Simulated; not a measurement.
The system is Li4NCl.

```
Cl N Li
1.0
     1.81064    1.04538    6.52564
    -1.81064    1.04538    6.52564
     0.00000   -2.09075    6.52564
Cl N Li
1 1 4
Direct
  0.50000 0.50000 0.50000
  0.00000 0.00000 0.00000
  0.34445 0.34445 0.34445
  0.65555 0.65555 0.65555
  0.09748 0.09748 0.09748
  0.90252 0.90252 0.90252
```

The cell comes from a database or a generator and needn't be the stable form of this composition.

| Property | Result |
| --- | --- |
| Program | unnamed code |
| Task | single point |
| Functional | PBE |
| Potentials or basis | built-in PAW |
| Cutoff | 420 eV (not typed: the program's choice for these potentials) |
| k mesh | 9 × 9 × 9 |
| Occupations | fermi-dirac, width 0.05 eV |
| Spin | no spin polarisation |

On this cell: pressure 1.2 GPa; largest force 0.078 eV/Å; band gap on the k mesh 1.93 eV, indirect (least direct gap 2.01 eV).

The same run follows on a disturbed copy (atoms moved at random, drawn with an rms of 0.05 Å):

```
Cl N Li
1.0
     1.81064    1.04538    6.52564
    -1.81064    1.04538    6.52564
     0.00000   -2.09075    6.52564
Cl N Li
1 1 4
Direct
  0.50150 0.49019 0.49817
  0.99115 0.99981 0.01143
  0.32074 0.34574 0.36790
  0.65426 0.64470 0.66829
  0.09769 0.10264 0.09167
  0.91684 0.88656 0.90458
```

What does the disturbed cell give?

The energy moves by +4.5 meV/atom; pressure 1.3 GPa; largest force 0.389 eV/Å; band gap on the k mesh 1.82 eV, indirect (least direct gap 1.93 eV).

Forces in eV/Å, atoms in the order of the input:
```
Cl  -0.020  0.004  0.189
N    0.052 -0.052 -0.285
Li   0.292  0.252  0.055
Li  -0.255 -0.068  0.023
Li   0.016 -0.098 -0.048
Li  -0.085 -0.037  0.066
```

Stress tensor (GPa, compression positive):
```
1.53 0.62 0.29
0.62 1.10 0.02
0.29 0.02 1.30
```

Caveats: odd divisions of the mesh miss points on the zone boundary, where band edges often lie, so the gap on the mesh can be too wide.

A k mesh can miss the band edges.

Timing: of two timed runs behind this (PBE single point; inputs of 6 atoms), the shorter took 3.7 s of wall time and the longer 18 s, on 2 threads of Arm Neoverse V2. Launch command: `dft run input.yaml --threads 2 --pin off --max-ram 5120MiB --backend cpu --events-out ev --progress --plain --runs-dir out`. The hosts were shared, and the program was a development build.
